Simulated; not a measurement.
## SrGaSnH: levels along high-symmetry lines

```
Sr Ga Sn H
1.0
     4.48290    0.00000    0.00000
    -2.24145    3.88231    0.00000
     0.00000    0.00000    5.19120
Sr Ga Sn H
1 1 1 1
Direct
  0.00000 0.00000 0.00000
  0.66667 0.33333 0.60060
  0.33333 0.66667 0.45210
  0.66667 0.33333 0.93660
```

Atoms are numbered in the order listed.

The cell is COD entry 4124022, as deposited and not checked against the literature; nothing was relaxed.

Spin–orbit coupling is left out, though it moves levels of the heavy atoms by tenths of an eV or more.

Computed with DFT, PBE, all-electron LAPW, scalar-relativistic.

Numerical set-up: a Γ-centred 7×7×5 k mesh, Fermi–Dirac smearing of 0.03 eV, basis error target 1 meV/atom, no spin polarisation.

Points in fractions of the reciprocal vectors of this cell: Γ (0, 0, 0), M (0.5, 0, 0), K (0.333, 0.333, 0), A (0, 0, 0.5), L (0.5, 0, 0.5), H (0.333, 0.333, 0.5). The path joins them by straight lines in the order Γ–M–K–Γ–A–L–H–A–L; legs that retrace an earlier one aren't tabulated. Energies are in eV from the top of the valence band.

Task: Metal or insulator at this level of theory?

Result: An insulator or semiconductor: gap 0.40 eV, direct at A (0, 0, 0.5) (so small a gap may close at points that the mesh and path miss).

Task: Tabulate bands 37 to 44, counted from the lowest band of the run, along the path.

Result: 
```
k (1/Å)  point  band 37  band 38  band 39  band 40  band 41  band 42  band 43  band 44
   0.00      Γ    -9.78    -4.90    -1.96    -0.59    -0.59     0.68     2.92     2.92
   0.12           -9.73    -4.93    -1.98    -0.95    -0.65     1.09     2.41     2.90
   0.23           -9.58    -5.03    -2.13    -1.40    -0.81     1.41     2.23     2.88
   0.35           -9.33    -5.23    -2.53    -1.49    -1.02     1.05     2.51     2.69
   0.46           -8.99    -5.59    -2.93    -1.40    -1.23     0.76     2.14     2.48
   0.58           -8.58    -6.06    -3.20    -1.40    -1.27     0.60     1.72     2.34
   0.69           -8.16    -6.56    -3.35    -1.51    -1.14     0.52     1.42     2.32
   0.81      M    -7.91    -6.83    -3.40    -1.55    -1.09     0.50     1.32     2.33
   0.88           -7.90    -6.83    -3.39    -1.71    -1.08     0.66     1.29     2.28
   0.94           -7.86    -6.83    -3.39    -2.06    -1.05     0.95     1.31     2.28
   1.01           -7.79    -6.84    -3.40    -2.42    -1.02     0.90     1.67     2.43
   1.08           -7.69    -6.86    -3.42    -2.73    -0.99     0.76     1.97     2.82
   1.14           -7.57    -6.92    -3.49    -2.93    -0.95     0.63     2.16     3.26
   1.21           -7.43    -7.01    -3.57    -3.01    -0.93     0.55     2.29     3.34
   1.28      K    -7.34    -7.09    -3.61    -3.02    -0.92     0.51     2.35     3.30
   1.41           -7.69    -6.77    -3.46    -2.98    -0.97     0.65     2.17     3.37
   1.54           -8.23    -6.29    -3.16    -2.76    -1.10     1.03     1.95     2.97
   1.68           -8.74    -5.79    -2.92    -2.24    -1.28     1.52     1.92     2.51
   1.81           -9.18    -5.36    -2.62    -1.59    -1.42     1.74     2.05     2.58
   1.94           -9.51    -5.08    -2.21    -1.44    -1.01     1.84     1.92     2.58
   2.08           -9.71    -4.94    -1.99    -1.03    -0.68     1.20     2.32     2.85
   2.21      Γ    -9.78    -4.90    -1.96    -0.59    -0.59     0.68     2.92     2.92
   2.30           -9.76    -4.99    -1.88    -0.57    -0.57     0.71     2.75     2.75
   2.38           -9.70    -5.22    -1.67    -0.51    -0.51     0.77     2.45     2.45
   2.47           -9.61    -5.52    -1.40    -0.41    -0.41     0.83     2.14     2.14
   2.56           -9.50    -5.83    -1.09    -0.29    -0.29     0.83     1.86     1.86
   2.64           -9.39    -6.10    -0.78    -0.16    -0.16     0.70     1.62     1.62
   2.73           -9.30    -6.29    -0.51    -0.05    -0.05     0.51     1.46     1.46
   2.82      A    -9.27    -6.35    -0.37     0.00     0.00     0.40     1.39     1.39
   2.93           -9.23    -6.32    -0.89    -0.51    -0.21     0.99     1.61     1.74
   3.05           -9.11    -6.21    -1.91    -0.84    -0.62     1.19     2.01     2.32
   3.16           -8.92    -6.08    -2.84    -1.20    -1.03     1.23     2.42     2.50
   3.28           -8.65    -6.00    -3.60    -1.51    -1.37     1.22     2.64     2.86
   3.39           -8.34    -6.06    -4.09    -1.74    -1.63     1.20     2.69     3.34
   3.51           -8.03    -6.28    -4.29    -1.87    -1.78     1.19     2.59     3.75
   3.63      L    -7.88    -6.42    -4.33    -1.92    -1.83     1.18     2.52     3.71
   3.69           -7.87    -6.44    -4.32    -1.97    -1.84     1.30     2.47     3.72
   3.76           -7.82    -6.47    -4.30    -2.16    -1.82     1.61     2.34     3.73
   3.83           -7.74    -6.54    -4.28    -2.39    -1.77     2.02     2.17     3.77
   3.89           -7.63    -6.64    -4.25    -2.62    -1.71     1.91     2.52     3.79
   3.96           -7.49    -6.77    -4.22    -2.80    -1.65     1.71     2.96     3.75
   4.03           -7.32    -6.93    -4.21    -2.92    -1.61     1.57     3.29     3.66
   4.09      H    -7.15    -7.10    -4.20    -2.95    -1.59     1.52     3.50     3.53
   4.23           -7.57    -6.68    -4.21    -2.83    -1.63     1.72     3.08     3.74
   4.36           -8.03    -6.25    -4.15    -2.53    -1.64     2.13     2.61     3.56
   4.49           -8.45    -6.01    -3.83    -2.11    -1.48     2.01     2.60     3.21
   4.63           -8.80    -6.03    -3.15    -1.63    -1.14     1.63     2.49     2.85
   4.76           -9.06    -6.17    -2.18    -1.09    -0.69     1.33     2.13     2.52
   4.89           -9.22    -6.30    -1.04    -0.58    -0.26     1.05     1.68     1.84
   5.03      A    -9.27    -6.35    -0.37     0.00     0.00     0.40     1.39     1.39
```

Run time: the run behind this (4 atoms in its input) needed 2.8 min of wall time on one thread of Arm Neoverse V1, with a peak memory of 0.56 GiB. The command was `dft run input.yaml --threads 1 --pin off --max-ram 4096MiB --backend cpu --events-out ev --progress --plain --runs-dir out`. The host was shared, and the program was a development build.
